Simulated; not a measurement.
Input and command of a plane-wave DFT calculation:

```yaml
crystal:
  lattice:
    - [3.7420918462, 0.0, 0.0]
    - [0.0, 3.7420918462, 0.0]
    - [0.0, 0.0, 3.7420918462]
  atoms:
    - { symbol: Ga, position: [0.0, 0.0, 0.0] }
    - { symbol: Pt, position: [0.0, 0.5, 0.5] }
    - { symbol: Pt, position: [0.5, 0.0, 0.5] }
    - { symbol: Pt, position: [0.5, 0.5, 0.0] }
basis:
  ecutwfc: 420
kpoints:
  mp_grid: { grid: [6, 6, 6] }
hamiltonian:
  xc: pbesol
scf:
  occupations: { method: gaussian, width: 0.1 }
output:
  forces: true
  stress: true
  eigenvalues: true
```

```bash
dft run input.yaml --threads 1 --pin off --max-ram 2560MiB --backend cpu --events-out ev --progress --plain --runs-dir out
```

Processor: Arm Neoverse V2, 1 thread, on a host shared with other jobs.

Q: Estimate time, memory and problem size.

A: About 2.2 s on 1 thread of Arm Neoverse V2, with other jobs on the host, peak memory 0.33 GiB. It solves 41 bands at 20 k points (the mesh reduced by symmetry) with about 1021 plane waves, in 7 SCF iterations.
